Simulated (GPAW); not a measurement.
Runs of GPAW 26.7.0 on Ni. It takes space group Im-3m (No. 229, cubic). Conventional cell: a = 2.767 Å, b = 2.767 Å, c = 2.767 Å, α = 90.00°, β = 90.00°, γ = 90.00°. Ni (site symmetry m-3m) is surrounded by 8 Ni at 2.40 Å. This isn't the form of Ni at room conditions, which is fcc.

```csv
task,level,potentials or basis,U,cell,optimizer,fmax,max steps,convergence,band path,gap on the mesh (eV),pressure (GPa),moment (μB),relaxed volume (Å³/atom)
single point,r2SCAN+U,"GPAW PAW data sets (gpaw-data 1.2.1), pw",Ni d U = 6 eV,as given,-,-,-,-,-,none,7.6,0.91,-
single point,r2SCAN,"GPAW PAW data sets (gpaw-data 1.2.1), pw",-,as given,-,-,-,-,-,none,(d),0.65,-
relaxation of cell and atoms,PBEsol+D3(BJ),"PAW data sets generated in the run's folder for this functional, pw",-,relaxed,BFGS,0.02 eV/Å,60,density=1e-05 forces=0.0001,-,none,0.1,(c),(a)
single point,r2SCAN+U,"GPAW PAW data sets (gpaw-data 1.2.1), pw",Ni d U = 8 eV,as given,-,-,-,-,-,none,8.1,(b),-
relaxation of cell and atoms,PBEsol,"PAW data sets generated in the run's folder for this functional, pw",-,relaxed,BFGS,0.02 eV/Å,60,density=1e-05 forces=0.0001,-,none,0.2,0.59,10.61
band structure,LDA,"the program's PAW data sets (release 1.2.1) made for this functional, pw",-,as given,-,-,-,-,"GHNGPH,PN",-,-8.4,0.53,-
single point,r2SCAN+U,"GPAW PAW data sets (gpaw-data 1.2.1), pw",Ni d U = 2 eV,as given,-,-,-,-,-,none,3.0,0.66,-
```

Alike in all rows: spin collinear, ferromagnetic start; k mesh 13 × 13 × 13; cutoff (eV) 600; smearing fermi-dirac 0.05 eV.

Question: Fill in the values left out.

Answer: (a) 10.32; (b) 0.92; (c) 0.56; (d) 4.0.

Caveats: the stock nickel data set gives pressures a few GPa off other programs; the PAW data sets were made with another functional, which shifts forces and pressure a little (some runs); the U is typed as a test and isn't derived for this compound (some runs); each step starts from the last one's moments, so a moment once lost doesn't come back (some runs); the real-space grid changes only in steps as the cell moves (some runs); pairwise dispersion overbinds metals, which lowers pressure and volume (some runs).

A k mesh can miss the band edges.

A gap of «none» marks a metal or a gap under the smearing width.

Not every run made on this cell is shown here.

Wall times: LDA band structure, 25 s; PBEsol cell relaxation, 71 s; PBEsol+D3(BJ) cell relaxation, 1.8 min; r2SCAN+U single point (3 runs), 1.8 to 1.9 min each; r2SCAN single point, 2.2 min. They ran on one thread of various Arm Neoverse and Intel Xeon processors. The times give a sense of scale, and aren't a controlled comparison. The hosts were shared with other jobs.
